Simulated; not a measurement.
# LiNbO2: the cost of one run

Program: an electronic-structure code. Level of theory: DFT PBEsol+U (U_eff = 4 eV on Nb d), plane waves, PAW. These are calculated values, not measurements.

## 1. The starting structure

The structure is hexagonal, space group P6_3/mmc (No. 194). The conventional cell has a = 2.921 Å, b = 2.921 Å, c = 10.459 Å, α = 90.00°, β = 90.00°, γ = 120.00°. Li (site symmetry -3m) has 6 O at 2.16 Å as nearest neighbours. Nb (site symmetry -6m2) is surrounded by 6 O at 2.11 Å. O (site symmetry 3m) has 3 Nb at 2.11 Å and 3 Li at 2.16 Å as nearest neighbours.

As a file:

```xyz
8
Lattice="2.9210 0.0000 0.0000 -1.4605 2.5297 0.0000 0.0000 0.0000 10.4590" Properties=species:S:1:pos:R:3 pbc="T T T"
Li    0.0000    0.0000    0.0000
Li    0.0000    0.0000    5.2295
Nb    0.0000    1.6864    7.8443
Nb    1.4605    0.8432    2.6148
O     0.0000    1.6864    1.3440
O     1.4605    0.8432    6.5735
O     0.0000    1.6864    3.8855
O     1.4605    0.8432    9.1150
```

## 2. Ferromagnetic start, free, symmetry kept, no search

Input file input.yaml:

```yaml
crystal:
  lattice:
    - [2.92100011, 0.0, 0.0]
    - [-1.46050006, 2.5296603, 0.0]
    - [0.0, 0.0, 10.45900072]
  atoms:
    - { symbol: Li, position: [0.0, 0.0, 0.0] }
    - { symbol: Li, position: [0.0, 0.0, 0.5] }
    - { symbol: Nb, position: [0.3333333333, 0.6666666667, 0.75], spin: 2.0 }
    - { symbol: Nb, position: [0.6666666667, 0.3333333333, 0.25], spin: 2.0 }
    - { symbol: O, position: [0.3333333333, 0.6666666667, 0.1285] }
    - { symbol: O, position: [0.6666666667, 0.3333333333, 0.6285] }
    - { symbol: O, position: [0.3333333333, 0.6666666667, 0.3715] }
    - { symbol: O, position: [0.6666666667, 0.3333333333, 0.8715] }
basis:
  ecutwfc: 420
  ecutrho_ratio: 4
kpoints:
  mp_grid: { grid: [7, 7, 2] }
hamiltonian:
  xc: pbesol
  hubbard:
    sites: [{ site: 2, l: d, u_eff: 4.0 }, { site: 3, l: d, u_eff: 4.0 }]
scf:
  occupations: { method: gaussian, width: 0.05 }
  lower_state_search: "off"
  max_iter: 150
output:
  forces: true
  stress: true
  eigenvalues: true
  populations: true
  hubbard: { sites: [{ site: 2, l: d }, { site: 3, l: d }] }
magnetization:
  spin_polarized: true
```

Started as:

```
> dft run input.yaml --threads 4 --pin off --max-ram 6144MiB --backend cpu --events-out ev --progress --plain --runs-dir out
```

What time and memory should one allow on 4 threads of Intel Xeon Platinum 8259CL at 2.50GHz (Skylake/Cascade Lake), shared host?

About 3.8 s, with a peak of 0.53 GiB.
